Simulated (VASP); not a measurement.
# Li₂O: convergence, NMR shieldings and orbital susceptibility

Li₂O, Fm-3m (no. 225), 3 atoms in the cell. PBE, GIPAW shieldings; PAW potentials O, Li_sv (PBE set). VASP 6.6.1.

Wanted: orbital susceptibility within 0.5 1e-6 cm³ per mole of cells/atom.

POSCAR:
```
Li2O
1.0
    0.0000000000      2.3268543819      2.3268543819
    2.3268543819      0.0000000000      2.3268543819
    2.3268543819      2.3268543819      0.0000000000
O Li
1 2
Direct
    0.0000000000      0.0000000000      0.0000000000
    0.2500000000      0.2500000000      0.2500000000
    0.7500000000      0.7500000000      0.7500000000
```

The series start from ENCUT (eV): 750; k mesh: 7 × 7 × 7; EDIFF (eV): 1e-8; ALGO: Normal; PREC: Accurate. Each series keeps the choices made before it, and each single choice may use up half of a tolerance.

## ENCUT (eV)

| ENCUT (eV) | Orbital susceptibility (1e-6 cm³ per mole of cells/atom) | Time (s) |
|---|---|---|
| 500 | -3.47 | 27 |
| 650 | -3.45 | 60 |
| 750 | -3.45 | 81 |
| 900 | -3.44 | 62 |
| 1000 | -3.46 | 92 |
| 1200 (reference) | -3.45 | 108 |

## k mesh

| k mesh | Orbital susceptibility (1e-6 cm³ per mole of cells/atom) | Time (s) |
|---|---|---|
| 3 × 3 × 3 | -4.94 | 5.9 |
| 4 × 4 × 4 | -4.01 | 8.7 |
| 6 × 6 × 6 | -3.46 | 16 |
| 7 × 7 × 7 | -3.47 | 27 |
| 9 × 9 × 9 | -3.49 | 32 |
| 10 × 10 × 10 (reference) | -3.48 | 40 |

## EDIFF (eV)

| EDIFF (eV) | Orbital susceptibility (1e-6 cm³ per mole of cells/atom) | Time (s) |
|---|---|---|
| 0.0001 | 0.92 | 10 |
| 1e-5 | -2.37 | 12 |
| 1e-6 | -3.10 | 13 |
| 1e-7 | -3.36 | 14 |
| 1e-8 (reference) | -3.46 | 16 |

## ALGO

| ALGO | Orbital susceptibility (1e-6 cm³ per mole of cells/atom) | Time (s) |
|---|---|---|
| Normal | -3.36 | 14 |
| Fast | -3.36 | 15 |
| All | -3.36 | 16 |

## PREC

| PREC | Orbital susceptibility (1e-6 cm³ per mole of cells/atom) | Time (s) |
|---|---|---|
| Accurate | -3.36 | 14 |
| Normal | -3.45 | 13 |

## Question

The rows run from the loosest to the tightest (no order: ALGO, PREC). For each series: choose the loosest value from which every tighter one stays within half of the tolerance; where there is no order, keep the first row unless others stay within half of the tolerance and take at least 30 % less time, and then take the fastest.

## Answer

- ENCUT (eV): 500
- k mesh: 6 × 6 × 6
- EDIFF (eV): 1e-7
- ALGO: Normal
- PREC: Accurate

## All choices together

| Input | Orbital susceptibility (1e-6 cm³ per mole of cells/atom) | Time (s) |
|---|---|---|
| defaults but for LCHIMAG, on a 6 × 6 × 6 mesh (naive) | 1.08 | 13 |
| chosen settings | -3.36 | 14 |
| reference settings throughout | -3.47 | 234 |

The tolerance is met.

## The input

INCAR:
```
ALGO = Normal
EDIFF = 1E-7
ENCUT = 500
GGA = PE
ISMEAR = 0
KPAR = 2
LASPH = T
LCHARG = F
LCHIMAG = T
LNMR_SYM_RED = T
LREAL = F
LWAVE = F
NELM = 120
NLSPLINE = T
PREC = Accurate
SIGMA = 0.01
```

KPOINTS:
```
Automatic mesh
0
Gamma
  6 6 6
  0 0 0
```

Commands:
```
cat potpaw_PBE.64/O/POTCAR potpaw_PBE.64/Li_sv/POTCAR > POTCAR
mpirun -np 2 vasp_std > vasp.out
```

Limits: The pGv and vGv forms of the susceptibility differ by more than 5 %, and the shieldings take over part of that uncertainty through the G = 0 term.

The chosen input took VASP 6.6.1 14 s on 2 cores (Intel Xeon 6975P-C (Granite Rapids)), a shared host.

## An input that fails: one k point for a small cell

It runs to its end, but against the unchanged starting input it is off by 71.25 1e-6 cm³ per mole of cells/atom in the orbital susceptibility.

k mesh: 7 × 7 × 7 becomes 1 × 1 × 1.

Changes against the starting input:
```
- KPAR = 2
```
